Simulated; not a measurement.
Runs of the program on MnAlGe. It takes space group P4/nmm (No. 129, tetragonal). The conventional cell has a = 3.914 Å, b = 3.914 Å, c = 5.933 Å, α = 90.00°, β = 90.00°, γ = 90.00°. Ge (site symmetry 4mm) has 4 Mn at 2.57 Å and 5 Al at 2.65 to 2.77 Å as nearest neighbours. Mn (site symmetry -4m2) has 4 Al at 2.54 Å and 4 Ge at 2.57 Å and 4 Mn at 2.77 Å as nearest neighbours. Al (site symmetry 4mm) has 4 Mn at 2.54 Å and 5 Ge at 2.65 to 2.77 Å as nearest neighbours.

| task | level | cutoff (eV) | basis error allowed | pressure (GPa) | moment (μB) | largest force (eV/Å) |
| --- | --- | --- | --- | --- | --- | --- |
| single point | PBEsol | 281 | 0.001 eV/atom | -5.5 | 3.45 | 0.76 |
| band structure | PBEsol | 259 | 0.002 eV/atom | -5.5 | 3.45 | 0.76 |
| band structure | LDA | 260 | 0.002 eV/atom | -9.4 | 3.36 | (b) |
| band structure | r2SCAN | 259 | 0.002 eV/atom | (a) | 4.61 | 1.43 |

Alike in all rows: potentials or basis all-electron LAPW, scalar-relativistic; spin collinear, ferromagnetic start; cell as given; k mesh 7 × 7 × 5; smearing fermi-dirac 0.05 eV.

Estimate the missing entries.

(a) -0.3; (b) 0.52.

Caveats: forces of over 1 eV/Å show positions far from the minimum, so gaps and moduli don't describe the material at rest (some runs).

Not every run made on this cell is shown here.

Wall-clock times with 6 atoms in the input: LDA band structure, 49 s; PBEsol band structure, 51 s; r2SCAN band structure, 83 s; PBEsol single point, 96 s. They ran on 4 threads of AMD EPYC 7R43 (Zen 3) or Arm Neoverse V1. This isn't a like-for-like benchmark. The hosts were shared, and the program was a development build.
